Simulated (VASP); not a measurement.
LiHg, 2 atoms in the cell. Symmetry: Pm-3m, No. 221, cubic system. The conventional cell has a = 3.258 Å, b = 3.258 Å, c = 3.258 Å, α = 90.00°, β = 90.00°, γ = 90.00°. Around Li (site symmetry m-3m) lie 8 Hg at 2.82 Å. Hg (site symmetry m-3m) has 8 Li at 2.82 Å as nearest neighbours. 

```yaml
Program: VASP 6.6.1
Task: single point
Functional: PBEsol
Potentials_or_basis: VASP PAW PBE potentials, release 64 (Li_sv, Hg)
Cutoff: 520 eV
k_mesh: 12 × 12 × 12
Occupations: gaussian, width 0.1 eV
Spin: no spin polarisation
Dipole_correction: no
Further_INCAR_settings: ALGO = Normal; EDIFF = 1e-07; NBANDS = 14
```

Potentials or basis: VASP PAW PBE potentials, release 64 (Li_sv, Hg).

The run is started by

```console
$ cat potpaw_PBE.64/Li_sv/POTCAR potpaw_PBE.64/Hg/POTCAR > POTCAR
$ mpirun -np 1 vasp_std > vasp.out
```

Hardware: 1 thread of Intel(R) Xeon(R) Platinum 8488C (Sapphire Rapids), on a shared host.

Q: Estimate the wall time of this run.

A: Run time: 13 s on 1 thread of Intel(R) Xeon(R) Platinum 8488C (Sapphire Rapids), on a shared host, peak memory 0.16 GiB. Counts: scf iterations 13, k points 84.
